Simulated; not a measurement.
# CuCl2 (P4/mmm): further runs

One crystal, CuCl2, is run at these levels: PBE; tasks: single point.

Program: an electronic-structure code. These are calculated values, not measurements. Logs are shortened: lines on timing, memory, paths and dates and some standing lists are left out, and cuts for length are marked.

## 1. The crystal as given

Symmetry: P4/mmm, No. 123, tetragonal system. Conventional cell: a = 4.521 Å, b = 4.521 Å, c = 4.318 Å, α = 90.00°, β = 90.00°, γ = 90.00°. Cu (site symmetry 4/mmm) is surrounded by 4 Cl at 2.26 Å. Cl (site symmetry mmm) is surrounded by 2 Cu at 2.26 Å.

Measurements of this composition are mostly on another form, of space group No. 12.

## 2. Single point, PBE, 27.65 Å³/atom (volume scaled by 0.94)

Input file input.yaml:

```yaml
crystal:
  lattice:
    - [4.4283639832, 0.0, 0.0]
    - [0.0, 4.4283639832, 0.0]
    - [0.0, 0.0, 4.2295706966]
  atoms:
    - { symbol: Cu, position: [0.0, 0.0, 0.0] }
    - { symbol: Cl, position: [0.0, 0.5, 0.0] }
    - { symbol: Cl, position: [0.5, 0.0, 0.0] }
kpoints:
  mp_grid: { grid: [6, 6, 6] }
scf:
  occupations: { method: fermi_dirac, width: 0.05 }
hamiltonian:
  xc: pbe
  pseudopotentials: { kind: all_electron, lapw: { basis_error: 0.001 } }
output:
  forces: true
  stress: true
  eigenvalues: true
```

Potentials or basis: all-electron LAPW, scalar-relativistic.

The run is started by

```
$ dft run input.yaml --threads 2 --pin off --max-ram 6144MiB --backend cpu --events-out ev --progress --plain --runs-dir out
```

Log:

```text
Warning: RAYON_NUM_THREADS=2 ignored (pool sized by the plan → 2); use --threads N
LAPW: plane waves up to 9.198 Å⁻¹, error target 1.0e-3 eV per atom; small_component_spin mean_spin; Cl in spheres of 0.984 Å, 15 of its electrons in bands, Dirac shells []; Cu in spheres of 1.230 Å, 19 of its electrons in bands, Dirac shells [] (how accurate: hamiltonian.pseudopotentials.lapw.basis_error, Limitations)
Engine: dft, aarch64-unknown-linux-gnu
Pseudopotentials: kind: all_electron
Pseudopotential: Cu, LAPW, valence charge 19, lapw/all_electron/scalar/gaussian/Cu, Koelling and Harmon's equation, gaussian nucleus
Pseudopotential: Cl, LAPW, valence charge 15, lapw/all_electron/scalar/gaussian/Cl, Koelling and Harmon's equation, gaussian nucleus
Functional definition: PBE
  parameter kappa = 0.804
  parameter beta = 0.06672455060314922
  exchange = pbe_x(kappa = kappa, mu = beta*pi^2/3)
  correlation = pbe_c(beta = beta)
Crystal: 3 atoms, lattice volume = 82.944 Å³
Basis set: ecut = 322.36220055264465 eV, 1085 PW (Γ), exchange–correlation at level 2
Bands: 30, of which v1, the nominal top of the filled ones, is band 25 counted from 1 (24 counted from 0)
Symmetry: 16 space group operations
Space group: P4/mmm (ITA 123), of the structure as read, at distance tolerance 4.4e-5 Å
k-points: 40 of 216
Non-local potential: Cu, projectors of the file, none
Non-local potential: Cl, projectors of the file, none
Initial density: superposition of atomic densities (chi_scale 0.1, normalization cell, long waves kept (reshape's long-wave potential 0.03 eV rms))
Initial wavefunctions: plane waves of lowest kinetic energy (no species holds an atomic orbital)
Functional: x = pbe(κ = 0.804, μ = 0.2195149727645171), c = pbe(β = 0.06672455060314922)
iter 1 solved again at ethr=7.86e-3 eV; its pass at ethr=1.00e-1 eV (dr2=3.85e0 eV) is discarded
SCF iter   1: F=—  HF=-70153.561489 eV  |F-HF|=—  |Δ(HF+E_count)|=         —  Δρ=4.87e-2  dr2=3.86e0  ethr=7.86e-3  ⟨swp⟩=2.1  Hψ=7954  notcnv=0
preconditioner: auto → LDOS  [insulator: Δε(μ)=0.238 eV  Ē_g=11.084 eV  σ=0.050 eV  W_gap=0.51  n_scr=26 (ndim 8)  ℏωp=20.4 eV  f_vac=0.362  D(μ)=2.21/eV (n_scr^D=18)  ε∞_Penn≈4.4  β→1.0]
SCF iter   2: F=—  HF=-70151.590230 eV  |F-HF|=—  |Δ(HF+E_count)|=    1.97e0  Δρ=2.26e-2  dr2=7.03e-1  ethr=7.86e-3  ⟨swp⟩=2.6  Hψ=3430  notcnv=0
SCF iter   3: F=—  HF=-70151.464481 eV  |F-HF|=—  |Δ(HF+E_count)|=   1.26e-1  Δρ=1.34e-2  dr2=2.18e-1  ethr=1.43e-3  ⟨swp⟩=3.0  Hψ=3548  notcnv=0
SCF iter   4: F=—  HF=-70151.218999 eV  |F-HF|=—  |Δ(HF+E_count)|=   2.45e-1  Δρ=6.69e-3  dr2=5.76e-2  ethr=4.45e-4  ⟨swp⟩=3.0  Hψ=3474  notcnv=0
SCF iter   5: F=—  HF=-70151.217369 eV  |F-HF|=—  |Δ(HF+E_count)|=         —  Δρ=3.60e-3  dr2=1.39e-2  ethr=1.18e-4  ⟨swp⟩=3.0  Hψ=3499  notcnv=0
the basis was enlarged: its passes take 2.3 MiB over the memory plan, 2 of 2 planned eigensolver slots
SCF iter   6: F=—  HF=-70151.214595 eV  |F-HF|=—  |Δ(HF+E_count)|=   2.77e-3  Δρ=1.61e-3  dr2=3.23e-3  ethr=2.83e-5  ⟨swp⟩=2.0  Hψ=3188  notcnv=0
iter 7 solved again at ethr=9.02e-8 eV; its pass at ethr=6.60e-6 eV (dr2=4.42e-5 eV) is discarded
SCF iter   7: F=—  HF=-70151.213650 eV  |F-HF|=—  |Δ(HF+E_count)|=   9.44e-4  Δρ=2.01e-4  dr2=4.36e-5  ethr=9.02e-8  ⟨swp⟩=2.0  Hψ=5617  notcnv=0
SCF iter   8: F=-70151.213639 eV  HF=-70151.213639 eV  |F-HF|=3.84e-8  |Δ(HF+E_count)|=   1.12e-5  Δρ=1.11e-5  dr2=5.13e-8  ethr=8.89e-8  ⟨swp⟩=2.0  Hψ=3188  notcnv=0
SCF 1 converged in 8 iterations: F = -70151.213639 eV  dr2 = 5.13e-8
SCF converged after 8 iterations
Free energy (F): -70151.213639 eV
Harris-Foulkes:  -70151.213639 eV  (|F-HF|=3.84e-8)
Internal energy: -70151.187646 eV  (E = F + TS)
E sigma→0 (E₀):  -70151.200643 eV
Entropy (-TS):   -0.025993 eV (-8.664 meV/atom)
Fermi energy:    2.046272 eV
--- Per-component energies (eV) ---
  E_band       = -3836.007082
  E_kinetic    = 71059.067913
  E_xc         = -3374.431227
  E_electrostatic = -137835.824333  (all electrons and nuclei)
  E_smearing   = -0.025993  (= −TS)
  E_closure    = 0.000000  (closes the sum)
  E_atoms      = -70142.985552  (free atoms, spherical and without spin; not in F)
  Σ components = -70151.213639   (vs F -70151.213639, Δ=0.00e0)
  Basis errors (estimates in eV, not in F): energy 5.3e-4 per atom: plane waves 4.9e-4 (3.0e-4 summed), levels above the bands 9.5e-85, relativity 9.8e-8, radial functions 4.5e-5, core shells 3.0e-10; eigenvalues (radial functions only) 5.1e-6; not estimated: angular momenta, meshes, grids; target (lapw.basis_error) 1.0e-3; muffin-tin radii Cl 0.984 Å, Cu 1.230 Å
--- Forces (eV/Å), atoms counted from 1 ---
  atom   1  Cu     0.00000000     0.00000000     0.00000000
  atom   2  Cl     0.00000000     0.00000000     0.00000000
  atom   3  Cl     0.00000000    -0.00000000     0.00000000
  max |Σ_I F_I| component: 3.94e-30 eV/Å
--- Stress (GPa, compression-positive) ---
        4.108269       0.000000       0.000000
        0.000000       4.108269       0.000000
        0.000000       0.000000       0.381236
  P = ⅓ Tr σ = 2.8659 GPa (28.659 kbar)
--- Band table (eV; the first three rows and the last of 40) ---
  k-point 0: bands = ["-243.1905", "-243.1905", "-182.2396", "-182.2396", "-182.0397", "-182.0397", "-182.0339", "-182.0339", "-109.8984", "-67.4585", "-67.4585", "-66.9386", "-12.9723", "-11.6857", "-2.1549", "-2.1549", "-0.3224", "-0.2252", "0.0933", "0.1331", "0.1331", "0.2611", "1.0657", "1.2322", "1.2322", "4.8155", "8.2189", "11.3958", "12.2291", "12.7317"]
  k-point 1: bands = ["-243.1905", "-243.1905", "-182.2396", "-182.2396", "-182.0397", "-182.0397", "-182.0339", "-182.0338", "-109.8984", "-67.4585", "-67.4585", "-66.9387", "-12.9602", "-11.6784", "-2.1390", "-2.1390", "-0.4602", "-0.3215", "0.0942", "0.1249", "0.1249", "0.3220", "0.9701", "1.2406", "1.2406", "5.0141", "8.5387", "11.1474", "12.2811", "12.6437"]
  k-point 2: bands = ["-243.1905", "-243.1905", "-182.2396", "-182.2396", "-182.0397", "-182.0397", "-182.0339", "-182.0339", "-109.8984", "-67.4585", "-67.4585", "-66.9387", "-12.9357", "-11.6637", "-2.1068", "-2.1068", "-0.8348", "-0.3197", "0.0967", "0.1081", "0.1081", "0.3860", "0.7865", "1.2575", "1.2575", "5.4311", "8.9743", "10.7717", "11.7126", "11.7126"]
  k-point 39: bands = ["-243.1905", "-243.1905", "-182.2396", "-182.2396", "-182.0397", "-182.0397", "-182.0339", "-182.0339", "-109.8984", "-67.4585", "-67.4585", "-66.9387", "-12.0956", "-12.0956", "-4.3819", "-2.6772", "-2.1939", "-0.9713", "-0.9713", "0.6703", "0.9920", "1.4053", "1.4053", "2.2317", "4.0292", "6.0436", "9.4818", "10.8862", "10.8862", "12.5869"]
```

Run time: 15 s. Hardware: 2 threads of Arm Neoverse V1, shared host; peak memory 0.48 GiB.

What came out:

- Free energy: -70151.2136 eV
- Pressure: 2.9 GPa
- Band gap on the k mesh: none (metal or under the smearing width)

Caveat: this functional lacks dispersion, which binds the layers, so the pressure and a relaxed spacing across them are unreliable; an odd number of electrons without spin polarisation forces a metal; a magnetic or distorted state may lie lower; the run has no spin polarisation; semilocal functionals often make such compounds metallic where correlation or magnetic order opens a gap, which also shifts bond lengths.

## 3. Single point, PBE, 28.24 Å³/atom (volume scaled by 0.96)

Edit input.yaml of step 2 so:

```diff
@@ -2,5 +2,5 @@
   lattice:
-    - [4.4283639832, 0.0, 0.0]
-    - [0.0, 4.4283639832, 0.0]
-    - [0.0, 0.0, 4.2295706966]
+    - [4.4595506726, 0.0, 0.0]
+    - [0.0, 4.4595506726, 0.0]
+    - [0.0, 0.0, 4.2593573872]
   atoms:
```

Potentials or basis: all-electron LAPW, scalar-relativistic.

The run is started by

```
$ dft run input.yaml --threads 2 --pin off --max-ram 6144MiB --backend cpu --events-out ev --progress --plain --runs-dir out
```

Wall time 16 s (2 threads of Arm Neoverse V1, shared host); peak memory 0.48 GiB.

It converged, with:

* Free energy: -70151.2399 eV
* Pressure: 1.9 GPa
* Band gap on the k mesh: none (metal or under the smearing width)

Caveat: this functional lacks dispersion, which binds the layers, so the pressure and a relaxed spacing across them are unreliable; an odd number of electrons without spin polarisation forces a metal; a magnetic or distorted state may lie lower; the run has no spin polarisation; semilocal functionals often make such compounds metallic where correlation or magnetic order opens a gap, which also shifts bond lengths.

## 4. Single point, PBE, 28.82 Å³/atom (volume scaled by 0.98)

Edit input.yaml of step 3 so:

```diff
@@ -2,5 +2,5 @@
   lattice:
-    - [4.4595506726, 0.0, 0.0]
-    - [0.0, 4.4595506726, 0.0]
-    - [0.0, 0.0, 4.2593573872]
+    - [4.4903071663, 0.0, 0.0]
+    - [0.0, 4.4903071663, 0.0]
+    - [0.0, 0.0, 4.288733194]
   atoms:
```

The run is started by

```
$ dft run input.yaml --threads 2 --pin off --max-ram 6144MiB --backend cpu --events-out ev --progress --plain --runs-dir out
```

Wall time 17 s (2 threads of Arm Neoverse V1, shared host); peak memory 0.48 GiB.

It converged, with:

| Property | Result |
| --- | --- |
| Free energy | -70151.2562 eV |
| Pressure | 1.1 GPa |
| Band gap on the k mesh | none (metal or under the smearing width) |

Caveat: this functional lacks dispersion, which binds the layers, so the pressure and a relaxed spacing across them are unreliable; an odd number of electrons without spin polarisation forces a metal; a magnetic or distorted state may lie lower; the run has no spin polarisation; semilocal functionals often make such compounds metallic where correlation or magnetic order opens a gap, which also shifts bond lengths.

## 5. Single point, PBE, 29.41 Å³/atom

Edit input.yaml of step 4 so:

```diff
@@ -2,5 +2,5 @@
   lattice:
-    - [4.4903071663, 0.0, 0.0]
-    - [0.0, 4.4903071663, 0.0]
-    - [0.0, 0.0, 4.288733194]
+    - [4.520648, 0.0, 0.0]
+    - [0.0, 4.520648, 0.0]
+    - [0.0, 0.0, 4.317712]
   atoms:
```

The run is started by

```
$ dft run input.yaml --threads 2 --pin off --max-ram 6144MiB --backend cpu --events-out ev --progress --plain --runs-dir out
```

Wall time 17 s (2 threads of Arm Neoverse V1, shared host); peak memory 0.48 GiB.

Results (log left out):

| Item | Value |
| --- | --- |
| Free energy | -70151.2638 eV |
| Pressure | 0.3 GPa |
| Band gap on the k mesh | none (metal or under the smearing width) |

Caveat: this functional lacks dispersion, which binds the layers, so the pressure and a relaxed spacing across them are unreliable; an odd number of electrons without spin polarisation forces a metal; a magnetic or distorted state may lie lower; the run has no spin polarisation; semilocal functionals often make such compounds metallic where correlation or magnetic order opens a gap, which also shifts bond lengths.

## 6. Single point, PBE, 30.00 Å³/atom (volume scaled by 1.02)

Edit input.yaml of step 5 so:

```diff
@@ -2,5 +2,5 @@
   lattice:
-    - [4.520648, 0.0, 0.0]
-    - [0.0, 4.520648, 0.0]
-    - [0.0, 0.0, 4.317712]
+    - [4.5505869387, 0.0, 0.0]
+    - [0.0, 4.5505869387, 0.0]
+    - [0.0, 0.0, 4.3463069525]
   atoms:
```

Potentials or basis: all-electron LAPW, scalar-relativistic.

The run is started by

```
$ dft run input.yaml --threads 2 --pin off --max-ram 6144MiB --backend cpu --events-out ev --progress --plain --runs-dir out
```

Wall time 17 s (2 threads of Arm Neoverse V1, shared host); peak memory 0.48 GiB.

Results (log left out):

- Free energy: -70151.2636 eV
- Pressure: -0.3 GPa
- Band gap on the k mesh: none (metal or under the smearing width)

Caveat: this functional lacks dispersion, which binds the layers, so the pressure and a relaxed spacing across them are unreliable; an odd number of electrons without spin polarisation forces a metal; a magnetic or distorted state may lie lower; the run has no spin polarisation; semilocal functionals often make such compounds metallic where correlation or magnetic order opens a gap, which also shifts bond lengths.

## 7. Single point, PBE, 30.59 Å³/atom (volume scaled by 1.04)

Edit input.yaml of step 6 so:

```diff
@@ -2,5 +2,5 @@
   lattice:
-    - [4.5505869387, 0.0, 0.0]
-    - [0.0, 4.5505869387, 0.0]
-    - [0.0, 0.0, 4.3463069525]
+    - [4.5801370326, 0.0, 0.0]
+    - [0.0, 4.5801370326, 0.0]
+    - [0.0, 0.0, 4.3745305158]
   atoms:
```

The run is started by

```
$ dft run input.yaml --threads 2 --pin off --max-ram 6144MiB --backend cpu --events-out ev --progress --plain --runs-dir out
```

Run time: 17 s. Hardware: 2 threads of Arm Neoverse V1, shared host; peak memory 0.48 GiB.

It converged, with:

```yaml
Free_energy: -70151.2564 eV
Pressure: -0.9 GPa
Band_gap_on_the_k_mesh: none (metal or under the smearing width)
```

Caveat: this functional lacks dispersion, which binds the layers, so the pressure and a relaxed spacing across them are unreliable; an odd number of electrons without spin polarisation forces a metal; a magnetic or distorted state may lie lower; the run has no spin polarisation; semilocal functionals often make such compounds metallic where correlation or magnetic order opens a gap, which also shifts bond lengths.

## 8. Single point, PBE, 31.18 Å³/atom (volume scaled by 1.06)

Edit input.yaml of step 7 so:

```diff
@@ -2,5 +2,5 @@
   lattice:
-    - [4.5801370326, 0.0, 0.0]
-    - [0.0, 4.5801370326, 0.0]
-    - [0.0, 0.0, 4.3745305158]
+    - [4.6093106665, 0.0, 0.0]
+    - [0.0, 4.6093106665, 0.0]
+    - [0.0, 0.0, 4.4023945187]
   atoms:
```

The run is started by

```
$ dft run input.yaml --threads 2 --pin off --max-ram 6144MiB --backend cpu --events-out ev --progress --plain --runs-dir out
```

It took 17 s on 2 threads of Arm Neoverse V1, shared host; peak memory 0.47 GiB.

It converged, with:

- Free energy: -70151.2431 eV
- Pressure: -1.5 GPa
- Band gap on the k mesh: none (metal or under the smearing width)

Caveat: this functional lacks dispersion, which binds the layers, so the pressure and a relaxed spacing across them are unreliable; an odd number of electrons without spin polarisation forces a metal; a magnetic or distorted state may lie lower; the run has no spin polarisation; semilocal functionals often make such compounds metallic where correlation or magnetic order opens a gap, which also shifts bond lengths.

## 9. For comparison

An earlier run on the cell as given: functional PBE; potentials or basis all-electron LAPW, scalar-relativistic; cutoff 308 eV (chosen from the basis error); basis error allowed 0.001 eV/atom; k mesh 6 × 6 × 6; occupations fermi-dirac, width 0.05 eV; no spin polarisation.

- Pressure: 0.3 GPa
- Band gap on the k mesh: none (metal or under the smearing width)
- Loewdin charges: Cu +0.90; Cl -0.38 e
